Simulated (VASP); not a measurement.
Crystal: TaSb2.

```
CELL_PARAMETERS angstrom
5.13767 -1.84888 0.00000
5.13767 1.84888 0.00000
-4.24569 0.00000 7.19933
ATOMIC_POSITIONS crystal
Ta 0.84886 0.84886 0.81101
Ta 0.15114 0.15114 0.18899
Sb 0.14828 0.14828 0.53530
Sb 0.85172 0.85172 0.46470
Sb 0.40462 0.40462 0.11031
Sb 0.59538 0.59538 0.88969
```

The cell is a database's computed one.

```yaml
Program: VASP 6.6.1
Task: relaxation of cell and atoms
Functional: PBEsol
Potentials_or_basis: VASP PAW PBE potentials, release 64 (Ta_pv, Sb)
Cutoff: 600 eV
k_mesh: 12 × 12 × 6
Occupations: methfessel-paxton, width 0.1 eV
Spin: no spin polarisation
```

At the start: pressure -2.9 GPa; volume 22.80 Å³/atom.

Problem. Where does the relaxation end?

Solution. Over 11 steps the energy falls by 7.0 meV/atom and the volume is 22.14 Å³/atom (-2.9 %); space group C2/m (No. 12, to 0.05 Å).

The path:
```
step  energy change (eV)  largest force (eV/Å)  pressure (GPa)  volume (Å³)
   1              0.0000                0.1107           -2.87       136.77
   2              0.0269                0.4473            4.58       128.85
   3             -0.0335                0.2200            0.09       133.31
   4             -0.0396                0.1305            0.02       133.13
   5             -0.0411                0.0619           -0.03       132.97
   6             -0.0418                0.0252            0.03       132.87
   7             -0.0418                0.0247            0.03       132.87
   8             -0.0420                0.0161           -0.03       132.92
   9             -0.0420                0.0194           -0.06       132.96
  10             -0.0420                0.0042            0.08       132.80
  11             -0.0420                0.0089            0.03       132.86
```

Final structure:
```cif
data_structure
_symmetry_space_group_name_H-M 'P 1'
_symmetry_Int_Tables_number 1
_cell_length_a 5.4302
_cell_length_b 5.4302
_cell_length_c 8.2835
_cell_angle_alpha 118.506
_cell_angle_beta 118.506
_cell_angle_gamma 39.110
_cell_volume 132.86
loop_
_atom_site_label
_atom_site_type_symbol
_atom_site_fract_x
_atom_site_fract_y
_atom_site_fract_z
_atom_site_occupancy
Ta1 Ta 0.84942 0.84942 0.81174 1
Ta2 Ta 0.15058 0.15058 0.18826 1
Sb1 Sb 0.14808 0.14808 0.53465 1
Sb2 Sb 0.85192 0.85192 0.46535 1
Sb3 Sb 0.40509 0.40509 0.11380 1
Sb4 Sb 0.59491 0.59491 0.88620 1
```

Caveat: the PAW data sets were made with another functional, which shifts forces and pressure a little.

Timing: the PBEsol cell relaxation behind this (6 atoms in its input) took 17 min on 4 MPI ranks of Intel Xeon 6975P-C (Granite Rapids). The command was `mpirun -np 4 vasp_std > vasp.out`. The host was shared with other jobs.
